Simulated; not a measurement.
**GeSe: convergence with k mesh**

Input of the first run (k mesh 3 × 3 × 3); the others differ in this setting and in those tied to it:

File input.yaml:

```yaml
crystal:
  lattice:
    - [0.0, 2.8084536552, 2.8084536552]
    - [2.8084536552, 0.0, 2.8084536552]
    - [2.8084536552, 2.8084536552, 0.0]
  atoms:
    - { symbol: Se, position: [0.5, 0.5, 0.5] }
    - { symbol: Ge, position: [0.0, 0.0, 0.0] }
hamiltonian:
  xc: r2scan
  pseudopotentials: { kind: paw, level: accurate }
kpoints:
  mp_grid: { grid: [3, 3, 3] }
scf:
  occupations: { method: fermi_dirac, width: 0.1 }
output:
  forces: true
  stress: true
  eigenvalues: true
```

Potentials or basis: built-in PAW earlier set.

Command:

```bash
$ dft run input.yaml --threads 2 --pin off --max-ram 5632MiB --backend cpu --events-out ev --progress --plain --runs-dir out
```

Measurements of this composition are mostly on another form, of space group No. 62.

Hardware: 2 threads of Arm Neoverse N1, on a shared host.

**Question.** The values tried are 3 × 3 × 3, 4 × 4 × 4, 5 × 5 × 5, 6 × 6 × 6, 7 × 7 × 7, 9 × 9 × 9, 11 × 11 × 11, 13 × 13 × 13, loosest first. From which on does the energy stay within 1 meV/atom of the tightest run that finished?

**Answer.** From 5 × 5 × 5 on.

| k mesh | energy less the tightest run, at zero smearing (meV/atom) | pressure (GPa) | SCF cycles | CPU time (s) | peak memory (GiB) |
| --- | --- | --- | --- | --- | --- |
| 3 × 3 × 3 | -53.25 | 0.14 | 7 | 4.5 | 0.45 |
| 4 × 4 × 4 | 6.10 | -0.37 | 8 | 5.7 | 0.46 |
| 5 × 5 × 5 | -0.11 | 0.17 | 7 | 6.5 | 0.47 |
| 6 × 6 × 6 | 0.75 | 0.11 | 8 | 7.8 | 0.49 |
| 7 × 7 × 7 | -0.74 | 0.05 | 7 | 8.4 | 0.49 |
| 9 × 9 × 9 | -0.26 | 0.08 | 7 | 12 | 0.52 |
| 11 × 11 × 11 | 0.00 | 0.08 | 7 | 18 | 0.54 |
| 13 × 13 × 13 | 0.00 | 0.08 | 7 | 25 | 0.56 |

Against the tightest run, the pressure stays within 0.1 GPa from 5 × 5 × 5 on. Meshes of other sizes hit other points, so gaps and Fermi surfaces needn't settle smoothly. The tightest run that finished is the yardstick and may itself not be fully converged.

Caveat, for the tightest run too: this odd mesh misses L, where the gap lies, so gap, dielectric constants and Born charges aren't listed; the PAW data sets come from PBE, with cores solved anew for the run's functional, which leaves a small shift of forces and pressure.
